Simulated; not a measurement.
**LiNbO$_{2}$: moving Li off its site**

LiNbO$_{2}$, P6_3/mmc, a = 2.903 Å, c = 10.435 Å. The structure is a COD entry; whether it is the stable form wasn't checked. The program: r2SCAN, PAW, 500 eV, Γ-centred 12×12×4 mesh on 8 atoms, Gaussian smearing 0.05 eV; no spin polarisation.

```
CELL_PARAMETERS angstrom
2.90335 0.00000 0.00000
-1.45168 2.51438 0.00000
0.00000 0.00000 10.43531
ATOMIC_POSITIONS crystal
Li 0.00000 0.00000 0.00000
Li 0.00000 0.00000 0.50000
Nb 0.33333 0.66667 0.75000
Nb 0.66667 0.33333 0.25000
O 0.33333 0.66667 0.12318
O 0.66667 0.33333 0.62318
O 0.33333 0.66667 0.37682
O 0.66667 0.33333 0.87682
```

Atom 1 (Li) moves by x along the unit vector (-0.687, -0.397, 0.609), with its periodic images; all else is held. y is the free energy of the cell over the start, F the force along the path summed over the moved atoms. Symmetry makes y even in x.

```
  x (Å) y (meV) F (eV/Å)
-0.1000        ?         ?
-0.0333     1.76      0.11
 0.0000     0.00      0.00
 0.0167     0.44     -0.05
 0.0500     3.97     -0.16
 0.0667     7.10     -0.21
 0.0833    11.12     -0.27
```

Question: Fit y = c2 x² + c4 x⁴ to the energies of the other rows, give the force constant, and predict energy and force of the missing row.

Answer: Least squares on the rows shown. y = 1582.1 x² + 2968.3 x⁴. The force constant is 2 c2 = 3.16 eV/Å² (for all images moving together, not for a lone atom). The force −dy/dx at the missing row is 0.33 eV/Å (computed 0.33). At x = -0.1000 the fit asked for gives 16.12 meV. The run gave 16.12 meV, the same to the digits shown. The form still works here, 20 % of the fitted range beyond its end.

Run times: 7 of the runs behind this (r2SCAN single point; inputs of 8 atoms) took 15 to 26 s of wall time each (median 20 s), on 2 threads of Intel Xeon 6975P-C (Granite Rapids) or Intel Xeon Platinum 8259CL (Skylake/Cascade Lake). Launch command: `dft run input.yaml --threads 2 --pin off --max-ram 5120MiB --backend cpu --events-out ev --progress --plain --runs-dir out`. The hosts were shared with other jobs. The program was a development build.
